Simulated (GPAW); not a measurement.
# ScCd (Pm-3m) in GPAW: convergence with k mesh

Aim: find how far k mesh must go before the results for ScCd settle, at PBE. This setting moves, with any that are tied to it; all else stays.

Program: GPAW 26.7.0. These are calculated values, not measurements. Logs are shortened: lines on timing, memory, paths and dates and some standing lists are left out, and cuts for length are marked. The log counts tension as positive stress, the text compression.

**1. The crystal as given**

The structure is cubic, space group Pm-3m (No. 221). Conventional cell: a = 3.526 Å, b = 3.526 Å, c = 3.526 Å, α = 90.00°, β = 90.00°, γ = 90.00°. Cd (site symmetry m-3m) has 8 Sc at 3.05 Å as nearest neighbours. Sc (site symmetry m-3m) has 8 Cd at 3.05 Å as nearest neighbours.

The cell comes from a database or a generator and needn't be the stable form of this composition.

**2. With k mesh 2 × 2 × 2**

Input file run.py:

```python
from ase.dft.bandgap import bandgap
from ase.io import read, write
from ase.units import GPa
from gpaw import GPAW, PW, setup_paths

setup_paths.insert(0, '.')

atoms = read('ScCd.xyz')

calc = GPAW(mode=PW(600),
            xc='PBE',
            kpts={'size': (2, 2, 2), 'gamma': True},
            occupations={'name': 'fermi-dirac', 'width': 0.05},
            setups={'Cd': 'jth', 'Sc': 'jth'},
            nbands=-11,
            convergence={'density': 1e-05, 'energy': 1e-05},
            maxiter=100,
            txt='gpaw.txt')
atoms.calc = calc
energy = atoms.get_potential_energy()
forces = atoms.get_forces()
stress = atoms.get_stress()
calc.write('gs.gpw')
write('result.traj', atoms)
print(f'Energy: {energy:.6f} eV')
print('Forces (eV/A):')
print(forces.round(4))
print('Stress (GPa):', (stress / GPa).round(3))
print('Fermi level:', round(calc.get_fermi_level(), 4), 'eV')
print(f'Gap: {bandgap(calc)[0]:.4f} eV, direct: {bandgap(calc, direct=True)[0]:.4f} eV')
```

Input file ScCd.xyz:

```xyz
2
Lattice="3.5262555900 0.0000000000 0.0000000000 0.0000000000 3.5262555900 0.0000000000 0.0000000000 0.0000000000 3.5262555900" Properties=species:S:1:pos:R:3 pbc="T T T"
Cd     0.0000000000      0.0000000000      0.0000000000
Sc     1.7631277950      1.7631277950      1.7631277950
```

Potentials or basis: JTH PAW 2.0, PBE, pw.

Started as:

```console
$ OMP_NUM_THREADS=1 python run.py
```

It took 4.1 s on 1 thread of AMD EPYC 9R14 (Zen 4), shared host; peak memory 0.15 GiB.

Results:

| Quantity | Value |
| --- | --- |
| Free energy | -5.2844 eV |
| Pressure | -0.3 GPa |
| Band gap on the k mesh | none (metal or under the smearing width) |

**3. With k mesh 3 × 3 × 3**

run.py: that of step 2 with these lines changed.

```diff
@@ -11,3 +11,3 @@
             xc='PBE',
-            kpts={'size': (2, 2, 2), 'gamma': True},
+            kpts={'size': (3, 3, 3), 'gamma': True},
             occupations={'name': 'fermi-dirac', 'width': 0.05},
```

ScCd.xyz is that of step 2.

Potentials or basis: JTH PAW 2.0, PBE, pw.

Started as:

```console
$ OMP_NUM_THREADS=1 python run.py
```

Run time: 4.5 s. Hardware: 1 thread of AMD EPYC 9R14 (Zen 4), shared host; peak memory 0.15 GiB.

Results:

| Item | Value |
| --- | --- |
| Free energy | -5.0359 eV |
| Pressure | 0.9 GPa |
| Band gap on the k mesh | none (metal or under the smearing width) |

**4. With k mesh 4 × 4 × 4**

run.py: that of step 3 with these lines changed.

```diff
@@ -11,3 +11,3 @@
             xc='PBE',
-            kpts={'size': (3, 3, 3), 'gamma': True},
+            kpts={'size': (4, 4, 4), 'gamma': True},
             occupations={'name': 'fermi-dirac', 'width': 0.05},
```

ScCd.xyz is that of step 3.

Started as:

```console
$ OMP_NUM_THREADS=1 python run.py
```

It took 6.6 s on 1 thread of AMD EPYC 9R14 (Zen 4), shared host; peak memory 0.15 GiB.

The run converged. Its results:

```yaml
Free_energy: -5.0516 eV
Pressure: 1.0 GPa
Band_gap_on_the_k_mesh: none (metal or under the smearing width)
```

**5. With k mesh 5 × 5 × 5**

run.py: that of step 4 with these lines changed.

```diff
@@ -11,3 +11,3 @@
             xc='PBE',
-            kpts={'size': (4, 4, 4), 'gamma': True},
+            kpts={'size': (5, 5, 5), 'gamma': True},
             occupations={'name': 'fermi-dirac', 'width': 0.05},
```

ScCd.xyz is that of step 4.

Started as:

```console
$ OMP_NUM_THREADS=1 python run.py
```

It took 5.6 s on 1 thread of AMD EPYC 9R14 (Zen 4), shared host; peak memory 0.15 GiB.

The run converged. Its results:

```yaml
Free_energy: -5.1684 eV
Pressure: 1.0 GPa
Band_gap_on_the_k_mesh: none (metal or under the smearing width)
```

**6. With k mesh 6 × 6 × 6**

run.py: that of step 5 with these lines changed.

```diff
@@ -11,3 +11,3 @@
             xc='PBE',
-            kpts={'size': (5, 5, 5), 'gamma': True},
+            kpts={'size': (6, 6, 6), 'gamma': True},
             occupations={'name': 'fermi-dirac', 'width': 0.05},
```

ScCd.xyz is that of step 5.

Potentials or basis: JTH PAW 2.0, PBE, pw.

Started as:

```console
$ OMP_NUM_THREADS=1 python run.py
```

It took 9.4 s on 1 thread of AMD EPYC 9R14 (Zen 4), shared host; peak memory 0.16 GiB.

It converged, with:

```
Free energy            : -5.1921 eV
Pressure               : 0.8 GPa
Band gap on the k mesh : none (metal or under the smearing width)
```

**7. With k mesh 7 × 7 × 7**

run.py: that of step 6 with these lines changed.

```diff
@@ -11,3 +11,3 @@
             xc='PBE',
-            kpts={'size': (6, 6, 6), 'gamma': True},
+            kpts={'size': (7, 7, 7), 'gamma': True},
             occupations={'name': 'fermi-dirac', 'width': 0.05},
```

ScCd.xyz is that of step 6.

Started as:

```console
$ OMP_NUM_THREADS=1 python run.py
```

Run time: 8.7 s. Hardware: 1 thread of AMD EPYC 9R14 (Zen 4), shared host; peak memory 0.16 GiB.

Results (log left out):

```yaml
Free_energy: -5.1785 eV
Pressure: 0.9 GPa
Band_gap_on_the_k_mesh: none (metal or under the smearing width)
```

**8. With k mesh 8 × 8 × 8**

run.py: that of step 7 with these lines changed.

```diff
@@ -11,3 +11,3 @@
             xc='PBE',
-            kpts={'size': (7, 7, 7), 'gamma': True},
+            kpts={'size': (8, 8, 8), 'gamma': True},
             occupations={'name': 'fermi-dirac', 'width': 0.05},
```

ScCd.xyz is that of step 7.

Started as:

```console
$ OMP_NUM_THREADS=1 python run.py
```

Run time: 13 s. Hardware: 1 thread of AMD EPYC 9R14 (Zen 4), shared host; peak memory 0.17 GiB.

It converged, with:

```
Free energy            : -5.1746 eV
Pressure               : 0.9 GPa
Band gap on the k mesh : none (metal or under the smearing width)
```

**9. With k mesh 10 × 10 × 10**

run.py: that of step 8 with these lines changed.

```diff
@@ -11,3 +11,3 @@
             xc='PBE',
-            kpts={'size': (8, 8, 8), 'gamma': True},
+            kpts={'size': (10, 10, 10), 'gamma': True},
             occupations={'name': 'fermi-dirac', 'width': 0.05},
```

ScCd.xyz is that of step 8.

Potentials or basis: JTH PAW 2.0, PBE, pw.

Started as:

```console
$ OMP_NUM_THREADS=1 python run.py
```

gpaw.txt:

```text
__  _  _
 | _ |_)|_||  |
 |__||  | ||/\| - 26.7.0

Input parameters:
  mode=PW(ecut=600.0),
  convergence={'density': 1e-05, 'energy': 1e-05},
  kpts=MonkhorstPack(size=(10, 10, 10), gamma=True),
  maxiter=100,
  nbands=-11,
  occupations=Occupations(name='fermi-dirac', width=0.05),
  setups={'Cd': 'jth', 'Sc': 'jth'},
  xc=XC(name='PBE')

Diagonalizing LCAO Hamiltonian
Converting LCAO to pw mode
   .--------.
  /|        |
 * |        |
 | |   Sc   |
 | .--------.
 |/        /
 Cd-------*

Atoms  # Å, Bohr magnetons
|   | symbol |        x |        y |        z |    initial magnetic moments |
|---|--------|----------|----------|----------|-----------------------------|
| 0 |     Cd | 0.000000 | 0.000000 | 0.000000 | ( 0.0000,  0.0000,  0.0000) |
| 1 |     Sc | 1.763128 | 1.763128 | 1.763128 | ( 0.0000,  0.0000,  0.0000) |

Unit cell  # Å
| periodic |        x |        y |        z |  lengths |    angles |
|----------|----------|----------|----------|----------|-----------|
|      yes | 3.526256 | 0.000000 | 0.000000 | 3.526256 | 90.000000 |
|      yes | 0.000000 | 3.526256 | 0.000000 | 3.526256 | 90.000000 |
|      yes | 0.000000 | 0.000000 | 3.526256 | 3.526256 | 90.000000 |

Number of symmetries: 48
Symmetry operations  # r_c * U_cc + t_c -> r_c
|    | kind |            matrix            |
|----|------|------------------------------|
|  0 |  E   |  1, 0, 0,  0, 1, 0,  0, 0, 1 |
|  1 |  σ   |  1, 0, 0,  0, 1, 0,  0, 0,-1 |
|  2 |  σ   |  1, 0, 0,  0, 0, 1,  0, 1, 0 |
|  3 |  C4  |  1, 0, 0,  0, 0, 1,  0,-1, 0 |
|  4 |  C4  |  1, 0, 0,  0, 0,-1,  0, 1, 0 |
|  5 |  σ   |  1, 0, 0,  0, 0,-1,  0,-1, 0 |
|  6 |  σ   |  1, 0, 0,  0,-1, 0,  0, 0, 1 |
|  7 |  C2  |  1, 0, 0,  0,-1, 0,  0, 0,-1 |
|  8 |  σ   |  0, 1, 0,  1, 0, 0,  0, 0, 1 |
|  9 |  C2  |  0, 1, 0,  1, 0, 0,  0, 0,-1 |
| 10 |  C3  |  0, 1, 0,  0, 0, 1,  1, 0, 0 |
| 11 |  S6  |  0, 1, 0,  0, 0, 1, -1, 0, 0 |
| 12 |  S6  |  0, 1, 0,  0, 0,-1,  1, 0, 0 |
| 13 |  C3  |  0, 1, 0,  0, 0,-1, -1, 0, 0 |
| 14 |  C4  |  0, 1, 0, -1, 0, 0,  0, 0, 1 |
| 15 |  S4  |  0, 1, 0, -1, 0, 0,  0, 0,-1 |
| 16 |  C3  |  0, 0, 1,  1, 0, 0,  0, 1, 0 |
| 17 |  S6  |  0, 0, 1,  1, 0, 0,  0,-1, 0 |
| 18 |  σ   |  0, 0, 1,  0, 1, 0,  1, 0, 0 |
| 19 |  C4  |  0, 0, 1,  0, 1, 0, -1, 0, 0 |
| 20 |  C2  |  0, 0, 1,  0,-1, 0,  1, 0, 0 |
| 21 |  S4  |  0, 0, 1,  0,-1, 0, -1, 0, 0 |
| 22 |  S6  |  0, 0, 1, -1, 0, 0,  0, 1, 0 |
| 23 |  C3  |  0, 0, 1, -1, 0, 0,  0,-1, 0 |
| 24 |  S6  |  0, 0,-1,  1, 0, 0,  0, 1, 0 |
| 25 |  C3  |  0, 0,-1,  1, 0, 0,  0,-1, 0 |
| 26 |  C4  |  0, 0,-1,  0, 1, 0,  1, 0, 0 |
| 27 |  σ   |  0, 0,-1,  0, 1, 0, -1, 0, 0 |
| 28 |  S4  |  0, 0,-1,  0,-1, 0,  1, 0, 0 |
| 29 |  C2  |  0, 0,-1,  0,-1, 0, -1, 0, 0 |
| 30 |  C3  |  0, 0,-1, -1, 0, 0,  0, 1, 0 |
| 31 |  S6  |  0, 0,-1, -1, 0, 0,  0,-1, 0 |
| 32 |  C4  |  0,-1, 0,  1, 0, 0,  0, 0, 1 |
| 33 |  S4  |  0,-1, 0,  1, 0, 0,  0, 0,-1 |
| 34 |  S6  |  0,-1, 0,  0, 0, 1,  1, 0, 0 |
| 35 |  C3  |  0,-1, 0,  0, 0, 1, -1, 0, 0 |
| 36 |  C3  |  0,-1, 0,  0, 0,-1,  1, 0, 0 |
| 37 |  S6  |  0,-1, 0,  0, 0,-1, -1, 0, 0 |
| 38 |  σ   |  0,-1, 0, -1, 0, 0,  0, 0, 1 |
| 39 |  C2  |  0,-1, 0, -1, 0, 0,  0, 0,-1 |
| 40 |  σ   | -1, 0, 0,  0, 1, 0,  0, 0, 1 |
| 41 |  C2  | -1, 0, 0,  0, 1, 0,  0, 0,-1 |
| 42 |  C2  | -1, 0, 0,  0, 0, 1,  0, 1, 0 |
| 43 |  S4  | -1, 0, 0,  0, 0, 1,  0,-1, 0 |
| 44 |  S4  | -1, 0, 0,  0, 0,-1,  0, 1, 0 |
| 45 |  C2  | -1, 0, 0,  0, 0,-1,  0,-1, 0 |
| 46 |  C2  | -1, 0, 0,  0,-1, 0,  0, 0, 1 |
| 47 |  i   | -1, 0, 0,  0,-1, 0,  0, 0,-1 |

[... 63 lines left out ...]
    |   5s |  2.000 |      -5.660 |    1.167 |
    |    s |        |      40.817 |    1.167 |
    |   5p |  0.000 |      -1.183 |    1.324 |
    |    p |        |      61.226 |    1.324 |
    |   4d | 10.000 |     -11.733 |    0.957 |
    |    d |        |      27.211 |    0.957 |

    Using partial waves for Cd as LCAO basis

  Sc:
    name:    Scandium
    Z:       21.0
    valence: 11
    core:    10
    charge:  0.0  # [|e|]
    compensation charges:
      type: bessel
      rc: 1.11  # [Å]
      lmax: 2
    cutoffs:
      filter: 1.28  # [Å]
      core: 1.09  # [Å]
    projectors
    | kind |    occ | energy [eV] | rcut [Å] |
    |------|--------|-------------|----------|
    |   3s |  2.000 |     -55.039 |    0.957 |
    |   4s |  2.000 |      -4.183 |    0.957 |
    |   3p |  6.000 |     -33.625 |    1.169 |
    |    p |        |       4.082 |    1.169 |
    |   3d |  1.000 |      -3.233 |    1.276 |
    |    d |        |       4.082 |    1.276 |

    Using partial waves for Sc as LCAO basis

Reference energy: -173029.319300  # eV

eigensolver:
  PPCG
  Converge bands: occupied
  niter=2

density mixing:
  MSR1-Mixer
  Pratt-step length: 0.05
  Maximum mixing coefficient: 0.75
  Old densities: 10
  SVD Regularization: 0.005
  Good broyden scale: 1.0
  Trust region scale: 1.0
  Backstep threshold: 4.0
  History deletion threshold: 6.0
  Fourier metric: weight=20.0, sigma=0.015

occupation numbers:
  Fermi-Dirac:
    width: 0.0500  # eV

poisson solver:
  ecut: 4800.0  # eV

xc functional:
  name: PBE with 2 nearest neighbor stencil

convergence criteria:
- Maximum integral of absolute [dens]ity change: 1e-05 electrons / valence electron
- Maximum [total energy] change in last 3 cyles: 1e-05 eV / valence electron
- Maximum integral of absolute [eigenst]ate change: 4e-08 eV^2 / valence electron
maximum number of iterations: 100

SCF iterations
|iter     | |      energy | eigst |  dens |
|---------|-|-------------|-------|-------|
|iter:   1| |   -5.510646 | -0.21 |       |
|iter:   2| |   -5.435710 | -2.26 | -1.31 |
|iter:   3| |   -5.171170 | -1.82 | -1.36 |
|iter:   4| |   -5.168476 | -3.27 | -1.99 |
|iter:   5| |   -5.167854 | -4.19 | -2.37 |
|iter:   6| |   -5.167882 | -4.56 | -2.70 |
|iter:   7| |   -5.167890c| -5.52 | -3.55 |
|iter:   8| |   -5.167893c| -5.53 | -4.08 |
|iter:   9| |   -5.167896c| -5.78 | -4.77 |
|iter:  10| |   -5.167897c| -5.95 | -5.47c|
|iter:  11| |   -5.167897c| -6.21 | -5.64c|
|iter:  12| |   -5.167898c| -6.62 | -5.82c|
|iter:  13| |   -5.167898c| -7.04 | -5.57c|
|iter:  14| |   -5.167898c| -7.33 | -6.28c|
|iter:  15| |   -5.167898c| -7.46c| -6.55c|

Converged in 15 steps
Energy contributions relative to reference atoms: (reference = -173029.319300)

Energy contributions:
  Kinetic:          -2.370082
  Coulomb:           4.654282
  Zero:             -0.081078
  External:          0.000000
  Xc:               -7.362231
  Entropy:          -0.017577
  Spinorbit:         0.000000
  ----------------------------
  Free energy:      -5.176686
  Extrapolated:     -5.167898

dipole moment: (-14.193353, -14.193353, -14.193353)  # |e|*Ang

Fermi level: 6.194
Eigenvalues  # (at kpt = [0.000, 0.000, 0.000])
| band index |      eig [eV] | occ [0-2] |
|------------|---------------|-----------|
|          0 |       -43.833 |     2.000 |
|        ... |               |           |
|          2 |       -22.405 |     2.000 |
|          3 |       -22.405 |     2.000 |
|          4 |        -2.604 |     2.000 |
|          5 |        -2.604 |     2.000 |
|          6 |        -2.171 |     2.000 |
|          7 |        -2.171 |     2.000 |
[... 8 lines left out ...]
|         16 |        11.133 |     0.000 |
|         17 |        11.133 |     0.000 |
|        ... |               |           |
|         21 |        21.011 |     0.000 |

No gap
No difference between direct/indirect transitions

Forces  # eV/Ang
|        x |        y |        z |
|----------|----------|----------|
| -0.00000 |  0.00000 | -0.00000 |  # Cd   0
| -0.00000 | -0.00000 | -0.00000 |  # Sc   1

Stress tensor  # eV/Ang^3
|         x |         y |         z |
|-----------|-----------|-----------|
| -0.005740 | -0.000000 |  0.000000 |
| -0.000000 | -0.005740 |  0.000000 |
|  0.000000 |  0.000000 | -0.005740 |

# Writing to gs.gpw (mode='')
```

It took 19 s on 1 thread of AMD EPYC 9R14 (Zen 4), shared host; peak memory 0.19 GiB.

Results:

```yaml
Free_energy: -5.1767 eV
Pressure: 0.9 GPa
Band_gap_on_the_k_mesh: none (metal or under the smearing width)
```

**10. Summary**

| k mesh | energy less the tightest run, at zero smearing (meV/atom) | pressure (GPa) | SCF cycles | CPU time (s) | peak memory (GiB) |
| --- | --- | --- | --- | --- | --- |
| 2 × 2 × 2 | -49.98 | -0.35 | 14 | 4.1 | 0.15 |
| 3 × 3 × 3 | 74.00 | 0.95 | 15 | 4.5 | 0.15 |
| 4 × 4 × 4 | 66.39 | 1.05 | 17 | 6.6 | 0.15 |
| 5 × 5 × 5 | 5.66 | 1.02 | 13 | 5.6 | 0.15 |
| 6 × 6 × 6 | -7.22 | 0.84 | 16 | 9.4 | 0.16 |
| 7 × 7 × 7 | -0.49 | 0.89 | 14 | 8.7 | 0.16 |
| 8 × 8 × 8 | 1.33 | 0.91 | 15 | 13 | 0.17 |
| 10 × 10 × 10 | 0.00 | 0.92 | 15 | 19 | 0.19 |

Against the tightest run, the pressure stays within 0.1 GPa from 6 × 6 × 6 on. Not settled before the last step: the energy (to 1 meV/atom). Meshes of other sizes hit other points, so gaps and Fermi surfaces needn't settle smoothly. The tightest run that finished is the yardstick and may itself not be fully converged.

Caveats: the program truncates these outside data sets.
